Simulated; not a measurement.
# CuBiS2: single points about a listed cell

A set of self-consistent runs on CuBiS2 under distortions that keep the symmetry, to map its energy surface near the listed cell.

Computed with an electronic-structure code (DFT PBE+D3(BJ), scalar-relativistic, plane waves, PAW, unless a step's input says otherwise).

### 1 The structure to begin with

Symmetry: Pnma, No. 62, orthorhombic system. Conventional cell: a = 6.141 Å, b = 3.919 Å, c = 14.524 Å, α = 90.00°, β = 90.00°, γ = 90.00°. Cu (site symmetry m) is surrounded by 4 S at 2.24 to 2.36 Å. Around Bi (site symmetry m) lie 3 S at 2.61 to 2.68 Å. Around S (site symmetry m) lie 2 Cu at 2.29 Å and 1 Bi at 2.61 Å. Around S (site symmetry m) lie 2 Cu at 2.24 to 2.36 Å and 2 Bi at 2.68 Å.

As a file:

```
CELL_PARAMETERS angstrom
6.14130 0.00000 0.00000
0.00000 3.91910 0.00000
0.00000 0.00000 14.52400
ATOMIC_POSITIONS crystal
Cu 0.74600 0.75000 0.17210
Cu 0.75400 0.25000 0.67210
Cu 0.24600 0.75000 0.32790
Cu 0.25400 0.25000 0.82790
Bi 0.23180 0.25000 0.06380
Bi 0.26820 0.75000 0.56380
Bi 0.73180 0.25000 0.43620
Bi 0.76820 0.75000 0.93620
S 0.64700 0.25000 0.10200
S 0.85300 0.75000 0.60200
S 0.14700 0.25000 0.39800
S 0.35300 0.75000 0.89800
S 0.12900 0.75000 0.18200
S 0.37100 0.25000 0.68200
S 0.62900 0.75000 0.31800
S 0.87100 0.25000 0.81800
```

The structure comes from the Crystallography Open Database.

### 2 Quick check of gap, pressure and forces

input.yaml reads:

```yaml
crystal:
  lattice:
    - [6.1413, 0.0, 0.0]
    - [0.0, 3.9191, 0.0]
    - [0.0, 0.0, 14.524]
  atoms:
    - { symbol: Cu, position: [0.746, 0.75, 0.1721], spin: 1.0 }
    - { symbol: Cu, position: [0.754, 0.25, 0.6721], spin: 1.0 }
    - { symbol: Cu, position: [0.246, 0.75, 0.3279], spin: 1.0 }
    - { symbol: Cu, position: [0.254, 0.25, 0.8279], spin: 1.0 }
    - { symbol: Bi, position: [0.2318, 0.25, 0.0638] }
    - { symbol: Bi, position: [0.2682, 0.75, 0.5638] }
    - { symbol: Bi, position: [0.7318, 0.25, 0.4362] }
    - { symbol: Bi, position: [0.7682, 0.75, 0.9362] }
    - { symbol: S, position: [0.647, 0.25, 0.102] }
    - { symbol: S, position: [0.853, 0.75, 0.602] }
    - { symbol: S, position: [0.147, 0.25, 0.398] }
    - { symbol: S, position: [0.353, 0.75, 0.898] }
    - { symbol: S, position: [0.129, 0.75, 0.182] }
    - { symbol: S, position: [0.371, 0.25, 0.682] }
    - { symbol: S, position: [0.629, 0.75, 0.318] }
    - { symbol: S, position: [0.871, 0.25, 0.818] }
basis:
  ecutwfc: 420
kpoints:
  mp_grid: { grid: [4, 6, 2] }
hamiltonian:
  xc: pbe
  dispersion: d3bj
scf:
  occupations: { method: gaussian, width: 0.1 }
  lower_state_search: "off"
output:
  forces: true
  stress: true
  eigenvalues: true
  populations: true
magnetization:
  spin_polarized: true
```

Command:

```bash
$ dft run input.yaml --threads 4 --pin off --max-ram 7168MiB --backend cpu --events-out ev --progress --plain --runs-dir out
```

Log, shortened:

```text
Warning: RAYON_NUM_THREADS=4 ignored (pool sized by the plan → 4); use --threads N
[...]
Pseudopotentials: kind: paw
Pseudopotential: Cu, paw, valence charge 19, recommended cutoff 420 eV (normal), Cu.paw
Pseudopotential: Bi, paw, valence charge 15, recommended cutoff 420 eV (normal), Bi.paw
Pseudopotential: S, paw, valence charge 6, recommended cutoff 420 eV (normal), S.paw
Functional definition: PBE
[...]
Crystal: 16 atoms, lattice volume = 349.569 Å³
Basis set: ecut = 420 eV, 6865 PW (Γ), exchange–correlation on 90×54×200 points (8 copies of the dense FFT grid, shifted against one another)
Bands: 113, of which v1, the nominal top of the filled ones, is band 92 counted from 1 (91 counted from 0)
Symmetry: 8 space group operations
Space group: Pnma (ITA 62), of the structure as read, at distance tolerance 7.0e-5 Å
Magnetic group: BNS 62.441 (UNI 539), of the structure as read, at distance tolerance 7.0e-5 Å
k-points: 24 of 48
[...]
Starting moments: Σ|m| = 4 μB on 4 of 16 sites
[...]
SCF iter   1: F=—  HF=-83319.770248 eV  |F-HF|=—  |Δ(HF+E_count)|=         —  Δρ=8.95e-2 (↑8.95e-2 ↓2.91e-2)  dr2=4.07e1  dr2_m=3.72e0  M=0.526 μB ∫|m|=1.886 μB  β_m=0.30  ethr=3.10e-3  ⟨swp⟩=6.8  Hψ=21081  notcnv=0  defer=55
[...]
spin=Collinear: Kerker preconditioning applied to the charge; magnetization (m = ρ↑ − ρ↓) channel mixes plain (no charge-response kernel on spin).
[...]
spin=Collinear: Resta preconditioning applied to the charge; magnetization (m = ρ↑ − ρ↓) channel mixes plain (no charge-response kernel on spin).
[...]
WARN: the starting moments were not kept: the SCF closed with an absolute magnetisation of 1.7e-5 μB, where they sum to 4 μB in size (4 sites). That is at most 0.1 of that sum. Measured as dr2_m measures the in/out step, that magnetisation stands 9.4e-12 eV from none, at or under the [...]
SCF converged after 17 iterations
Magnetization: 0.0000 μB (92.0000 up, 92.0000 down)
Absolute magnetization: 0.0000 μB (∫|ρ↑−ρ↓|, with the PAW one-centre terms)
Spin contamination: 0.0000 ħ² per cell (⟨S²⟩ above its minimum at these occupations)
[...]
Free energy (F): -83313.905988 eV
[...]
E sigma→0 (E₀):  -83313.905986 eV
Entropy (-TS):   -0.000002 eV (-0.000 meV/atom)
Fermi energy:    9.346988 eV
[...]
--- Forces (eV/Å), atoms counted from 1 ---
  atom   1  Cu     0.33388878    -0.00000000    -0.09158652
  atom   2  Cu    -0.33388878     0.00000000    -0.09158652
  atom   3  Cu     0.33388878    -0.00000000     0.09158652
  atom   4  Cu    -0.33388878     0.00000000     0.09158652
  atom   5  Bi     0.16208061    -0.00000000     0.02032451
  atom   6  Bi    -0.16208061     0.00000000     0.02032451
  atom   7  Bi     0.16208061    -0.00000000    -0.02032451
  atom   8  Bi    -0.16208061     0.00000000    -0.02032451
[...]
--- Stress (GPa, compression-positive) ---
       -1.621437       0.000000       0.000000
        0.000000      -1.099602       0.000000
        0.000000       0.000000      -1.118303
  P = ⅓ Tr σ = -1.2798 GPa (-12.798 kbar)
--- Band table (eV; the first three rows and the last of 48) ---
[...]
--- Löwdin populations: 16 sites ---
  site symbol       q [e]    m [muB]
     0     Cu     18.3682    -0.0000
     1     Cu     18.3682    -0.0000
     2     Cu     18.3682    -0.0000
     3     Cu     18.3682    -0.0000
     4     Bi     14.2979     0.0000
     5     Bi     14.2979     0.0000
     6     Bi     14.2979     0.0000
     7     Bi     14.2979     0.0000
     8      S      6.5632    -0.0000
     9      S      6.5632    -0.0000
    10      S      6.5632    -0.0000
    11      S      6.5632    -0.0000
    12      S      6.4856    -0.0000
    13      S      6.4856    -0.0000
    14      S      6.4856    -0.0000
    15      S      6.4856    -0.0000
  spilling = 0.006197 (of n_electrons = 184.000000)
```

Run time: 2 min. Hardware: 4 threads of Arm Neoverse N1, shared host; peak memory 2 GiB.

By site:

```
atom  Löwdin electrons
 Cu1             18.37
 Cu2             18.37
 Cu3             18.37
 Cu4             18.37
 Bi5             14.30
 Bi6             14.30
 Bi7             14.30
 Bi8             14.30
  S9              6.56
 S10              6.56
 S11              6.56
 S12              6.56
 S13              6.49
 S14              6.49
 S15              6.49
 S16              6.49
```

The Löwdin counts miss 1.14 of the 184 electrons, which the atomic orbitals do not span, so they are no charges.

From the probe: pressure -1.3 GPa, largest force 0.43 eV/Å, gap on this mesh 0.57 eV. By this gap the next run takes a mesh of 6×10×4 and a smearing of 0.02 eV.

### 3 Reference: the cell as listed

input.yaml, as its differences from that of step 2:

```diff
@@ -6,6 +6,6 @@
   atoms:
-    - { symbol: Cu, position: [0.746, 0.75, 0.1721], spin: 1.0 }
-    - { symbol: Cu, position: [0.754, 0.25, 0.6721], spin: 1.0 }
-    - { symbol: Cu, position: [0.246, 0.75, 0.3279], spin: 1.0 }
-    - { symbol: Cu, position: [0.254, 0.25, 0.8279], spin: 1.0 }
+    - { symbol: Cu, position: [0.746, 0.75, 0.1721] }
+    - { symbol: Cu, position: [0.754, 0.25, 0.6721] }
+    - { symbol: Cu, position: [0.246, 0.75, 0.3279] }
+    - { symbol: Cu, position: [0.254, 0.25, 0.8279] }
     - { symbol: Bi, position: [0.2318, 0.25, 0.0638] }
@@ -25,3 +25,3 @@
 kpoints:
-  mp_grid: { grid: [4, 6, 2] }
+  mp_grid: { grid: [6, 10, 4] }
 hamiltonian:
@@ -30,4 +30,3 @@
 scf:
-  occupations: { method: gaussian, width: 0.1 }
-  lower_state_search: "off"
+  occupations: { method: gaussian, width: 0.02 }
 output:
@@ -37,3 +36,5 @@
   populations: true
-magnetization:
-  spin_polarized: true
+  write_density: true
+  write_potential: true
+  elf: true
+  volumetric_format: npy
```

Command:

```bash
$ dft run input.yaml --threads 4 --pin off --max-ram 7168MiB --backend cpu --events-out ev --progress --plain --runs-dir out
```

Log, shortened:

```text
Warning: RAYON_NUM_THREADS=4 ignored (pool sized by the plan → 4); use --threads N
[...]
[... 5 set-up lines as earlier in the session ...]
[...]
Crystal: 16 atoms, lattice volume = 349.569 Å³
Basis set: ecut = 420 eV, 6865 PW (Γ), exchange–correlation on 90×54×200 points (8 copies of the dense FFT grid, shifted against one another)
Bands: 111, of which v1, the nominal top of the filled ones, is band 92 counted from 1 (91 counted from 0)
[... 2 set-up lines as earlier in the session ...]
k-points: 72 of 240
[...]
  atom   4  Cu    -0.33332334     0.00000000     0.09351690
  atom   5  Bi     0.16145924     0.00000000     0.01795384
  atom   6  Bi    -0.16145924     0.00000000     0.01795384
  atom   7  Bi     0.16145924     0.00000000    -0.01795384
  atom   8  Bi    -0.16145924     0.00000000    -0.01795384
[...]
--- Stress (GPa, compression-positive) ---
       -1.603575       0.000000       0.000000
        0.000000      -1.131499       0.000000
        0.000000       0.000000      -1.109366
  P = ⅓ Tr σ = -1.2815 GPa (-12.815 kbar)
--- Band table (eV; the first three rows and the last of 72) ---
[...]
--- Löwdin populations: 16 sites ---
  site symbol       q [e]
     0     Cu     18.3682
     1     Cu     18.3682
     2     Cu     18.3682
     3     Cu     18.3682
     4     Bi     14.2979
     5     Bi     14.2979
     6     Bi     14.2979
     7     Bi     14.2979
     8      S      6.5628
     9      S      6.5628
    10      S      6.5628
    11      S      6.5628
    12      S      6.4860
    13      S      6.4860
    14      S      6.4860
    15      S      6.4860
  spilling = 0.006199 (of n_electrons = 184.000000)
```

Wall time 2.1 min (4 threads of Arm Neoverse N1, shared host); peak memory 2.3 GiB.

Per atom:

| atom | Löwdin electrons |
| --- | --- |
| Cu1 | 18.37 |
| Cu2 | 18.37 |
| Cu3 | 18.37 |
| Cu4 | 18.37 |
| Bi5 | 14.30 |
| Bi6 | 14.30 |
| Bi7 | 14.30 |
| Bi8 | 14.30 |
| S9 | 6.56 |
| S10 | 6.56 |
| S11 | 6.56 |
| S12 | 6.56 |
| S13 | 6.49 |
| S14 | 6.49 |
| S15 | 6.49 |
| S16 | 6.49 |

The Löwdin counts miss 1.14 of the 184 electrons, which the atomic orbitals do not span, so they are no charges.

Density in a lattice plane of the grid's cell (edges 6.14 and 14.52 Å, at 0.250 of the third edge), which holds Cu and Bi and S.

Ten even steps from ' ' (0.01 e/Å³) to '@' (14.57 e/Å³):
```
                    
                    
    ##@@            
    ++**            
                    
              ++**  
              %%@@  
                    
                    
                    
            ..==--  
              ::::  
                    
                    
                    
                    
                    
    ::::            
  ..==--            
                    
```
Columns run along the first of these edges and rows up along the second, over one cell in 10 and 20 even steps from the bottom left corner. Atoms in the plane (fractional): Cu at (0.75, 0.67), Cu at (0.25, 0.83), Bi at (0.23, 0.06), Bi at (0.73, 0.44), S at (0.65, 0.10), S at (0.15, 0.40), S at (0.37, 0.68), S at (0.87, 0.82).

ELF in the same plane.

Values, 12 rows by 6 columns:
```
0.19 0.14 0.14 0.04 0.09 0.33
0.89 0.31 0.39 0.09 0.58 0.22
0.53 0.18 0.64 0.52 0.18 0.66
0.09 0.59 0.25 0.87 0.32 0.37
0.04 0.09 0.34 0.19 0.14 0.14
0.17 0.48 0.11 0.27 0.49 0.40
0.82 0.26 0.64 0.26 0.20 0.34
0.61 0.82 0.29 0.03 0.15 0.12
0.01 0.02 0.01 0.01 0.02 0.01
0.03 0.15 0.12 0.61 0.83 0.28
0.27 0.19 0.32 0.80 0.25 0.65
0.26 0.49 0.40 0.17 0.48 0.10
```
Columns run along the first of these edges and rows up along the second, over one cell in 6 and 12 even steps from the bottom left corner. Atoms in the plane (fractional): Cu at (0.75, 0.67), Cu at (0.25, 0.83), Bi at (0.23, 0.06), Bi at (0.73, 0.44), S at (0.65, 0.10), S at (0.15, 0.40), S at (0.37, 0.68), S at (0.87, 0.82).

Both are smooth fields of the valence electrons: close to the nuclei they are not physical.

Maxima of ELF outside the ion cores: 0.90 beside S, off the lines to its neighbours, 0.8 Å from S; 0.89 on the S–Cu line, 0.8 Å from S; 0.88 in the shell around S, 0.7 Å from S.

### 4 Variant: hubbard.sites [{species: Cu, l: d, u_eff: 1.0}], hubbard.double_counting amf, preconditioner none

input.yaml, as its differences from that of step 3:

```diff
@@ -29,12 +29,9 @@
   dispersion: d3bj
+  hubbard: { sites: [{ species: Cu, l: d, u_eff: 1.0 }], double_counting: amf }
 scf:
   occupations: { method: gaussian, width: 0.02 }
+  mixing: { preconditioner: none }
 output:
   forces: true
+  eigenvalues: true
   stress: true
-  eigenvalues: true
-  populations: true
-  write_density: true
-  write_potential: true
-  elf: true
-  volumetric_format: npy
```

Command:

```bash
$ dft run input.yaml --threads 4 --pin off --max-ram 7168MiB --backend cpu --events-out ev --progress --plain --runs-dir out
```

Log, shortened:

```text
Warning: RAYON_NUM_THREADS=4 ignored (pool sized by the plan → 4); use --threads N
Cu: projections on atomic orbitals take those of the free atom [Ne] 3s2 3p6 3d10 4s1, of charge +0.00 (hamiltonian.pseudopotentials.projection_atoms); the dataset's partial waves leave at most 2.0e-6 of an orbital's norm unspanned inside its sphere
Bi: projections on atomic orbitals take those of the free atom [Xe 4f14] 5d10 6s2 6p3, of charge +0.00 (hamiltonian.pseudopotentials.projection_atoms); the dataset's partial waves leave at most 4.7e-5 of an orbital's norm unspanned inside its sphere
S: projections on atomic orbitals take those of the free atom [Ne] 3s2 3p4, of charge +0.00 (hamiltonian.pseudopotentials.projection_atoms); the dataset's partial waves leave at most 1.6e-7 of an orbital's norm unspanned inside its sphere
[...]
[... 1 set-up line as earlier in the session ...]
[...]
SCF converged after 11 iterations
Free energy (F): -83313.911359 eV
[...]
E sigma→0 (E₀):  -83313.911359 eV
Fermi energy:    9.324458 eV
[...]
DFT+U double counting: amf (around mean field; hamiltonian.hubbard.double_counting)
--- Forces (eV/Å), atoms counted from 1 ---
  atom   1  Cu     0.33360002    -0.00000000    -0.09414290
  atom   2  Cu    -0.33360002    -0.00000000    -0.09414290
  atom   3  Cu     0.33360002    -0.00000000     0.09414290
  atom   4  Cu    -0.33360002    -0.00000000     0.09414290
  atom   5  Bi     0.16117163     0.00000000     0.01710554
  atom   6  Bi    -0.16117163     0.00000000     0.01710554
  atom   7  Bi     0.16117163     0.00000000    -0.01710554
  atom   8  Bi    -0.16117163     0.00000000    -0.01710554
[...]
--- Stress (GPa, compression-positive) ---
       -1.602852       0.000000       0.000000
        0.000000      -1.130585       0.000000
        0.000000       0.000000      -1.109414
  P = ⅓ Tr σ = -1.2810 GPa (-12.810 kbar)
--- Band table (eV; the first three rows and the last of 72) ---
[...]
Occupation matrices written to <dir>
```

Run time: 2 min. Hardware: 4 threads of Arm Neoverse N1, shared host; peak memory 3.6 GiB.

| run | ending | energy change | pressure (GPa) | gap (eV) | force (eV/Å) | cycles | time |
| --- | --- | --- | --- | --- | --- | --- | --- |
| step 3 | converged | 0 | -1.3 | 0.51 | 0.43 | 8 | 2.1 min |
| variant | converged | -0.1 meV/atom (U changed: no physical gain or loss) | -1.3 | 0.51 | 0.43 | 11 | 2 min |

Changing the Hubbard U and mixing hardly moves the energy: -0.1 meV/atom.

### 5 A distortion that keeps the symmetry

The change: strain xx, yy, zz, yz, xz, xy = -3.7, +2.3, -3.6, +0.0, +0.0, +0.0 %; atoms moved by 0.06 Å root mean square, at most 0.07 Å.

input.yaml reads:

```yaml
crystal:
  lattice:
    - [5.912597988, 0.0, 0.0]
    - [0.0, 4.010258266, 0.0]
    - [0.0, 0.0, 13.99765024]
  atoms:
    - { symbol: Cu, position: [0.7393967047, 0.75, 0.1740746016] }
    - { symbol: Cu, position: [0.7606032953, 0.25, 0.6740746016] }
    - { symbol: Cu, position: [0.2393967047, 0.75, 0.3259253984] }
    - { symbol: Cu, position: [0.2606032953, 0.25, 0.8259253984] }
    - { symbol: Bi, position: [0.2284953763, 0.25, 0.0656655039] }
    - { symbol: Bi, position: [0.2715046237, 0.75, 0.5656655039] }
    - { symbol: Bi, position: [0.7284953763, 0.25, 0.4343344961] }
    - { symbol: Bi, position: [0.7715046237, 0.75, 0.9343344961] }
    - { symbol: S, position: [0.6545409304, 0.25, 0.0980668095] }
    - { symbol: S, position: [0.8454590696, 0.75, 0.5980668095] }
    - { symbol: S, position: [0.1545409304, 0.25, 0.4019331905] }
    - { symbol: S, position: [0.3454590696, 0.75, 0.9019331905] }
    - { symbol: S, position: [0.1258978293, 0.75, 0.1868763101] }
    - { symbol: S, position: [0.3741021707, 0.25, 0.6868763101] }
    - { symbol: S, position: [0.6258978293, 0.75, 0.3131236899] }
    - { symbol: S, position: [0.8741021707, 0.25, 0.8131236899] }
basis:
  ecutwfc: 420
kpoints:
  mp_grid: { grid: [6, 10, 4] }
hamiltonian:
  xc: pbe
  dispersion: d3bj
scf:
  occupations: { method: gaussian, width: 0.05 }
output:
  forces: true
  stress: true
  eigenvalues: true
```

Command:

```bash
$ dft run input.yaml --threads 4 --pin off --max-ram 7168MiB --backend cpu --events-out ev --progress --plain --runs-dir out
```

Log, shortened:

```text
Warning: RAYON_NUM_THREADS=4 ignored (pool sized by the plan → 4); use --threads N
[...]
[... 5 set-up lines as earlier in the session ...]
[...]
Crystal: 16 atoms, lattice volume = 331.899 Å³
Basis set: ecut = 420 eV, 6489 PW (Γ), exchange–correlation on 80×54×192 points (8 copies of the dense FFT grid, shifted against one another)
Bands: 111, of which v1, the nominal top of the filled ones, is band 92 counted from 1 (91 counted from 0)
[... 1 set-up line as earlier in the session ...]
Space group: Pnma (ITA 62), of the structure as read, at distance tolerance 6.9e-5 Å
k-points: 72 of 240
[...]
SCF iter   8: F=-83313.188876 eV  HF=-83313.188876 eV  |F-HF|=2.75e-9  |Δ(HF+E_count)|=   2.37e-8  Δρ=1.32e-6  dr2=1.05e-8  ethr=5.43e-11  ⟨swp⟩=8.1  Hψ=34562  notcnv=0
[...]
SCF converged after 8 iterations
Free energy (F): -83313.188876 eV
[...]
E sigma→0 (E₀):  -83313.188876 eV
Fermi energy:    10.062054 eV
[...]
--- Forces (eV/Å), atoms counted from 1 ---
  atom   1  Cu     0.61964869     0.00000000    -1.44984924
  atom   2  Cu    -0.61964869     0.00000000    -1.44984924
  atom   3  Cu     0.61964869     0.00000000     1.44984924
  atom   4  Cu    -0.61964869     0.00000000     1.44984924
  atom   5  Bi    -0.11397295     0.00000000     0.01975288
  atom   6  Bi     0.11397295     0.00000000     0.01975288
  atom   7  Bi    -0.11397295     0.00000000    -0.01975288
  atom   8  Bi     0.11397295     0.00000000    -0.01975288
[...]
--- Stress (GPa, compression-positive) ---
        4.580812       0.000000       0.000000
        0.000000      -1.743573       0.000000
        0.000000       0.000000       6.424454
  P = ⅓ Tr σ = 3.0872 GPa (30.872 kbar)
--- Band table (eV; the first three rows and the last of 72) ---
[...]
```

Wall time 73 s (4 threads of Arm Neoverse N1, shared host); peak memory 2.2 GiB.

### 6 Summary of results

```
step                                  case  energy (meV/atom)  pressure (GPa)  largest force (eV/Å)  gap on the mesh (eV)
                               listed cell                  0            -1.3                  0.43                  0.51
   5  a distortion that keeps the symmetry              +45.1             3.1                  1.99                  0.38
```

Energies are counted from the listed cell, with the smearing taken to zero. 

**Reading.** At the listed geometry the pressure is -1.3 GPa and the largest force 0.43 eV/Å: not this functional's equilibrium. The comparable points lie above the listed cell. These runs have no spin-orbit coupling; with Bi it would split and shift bands.
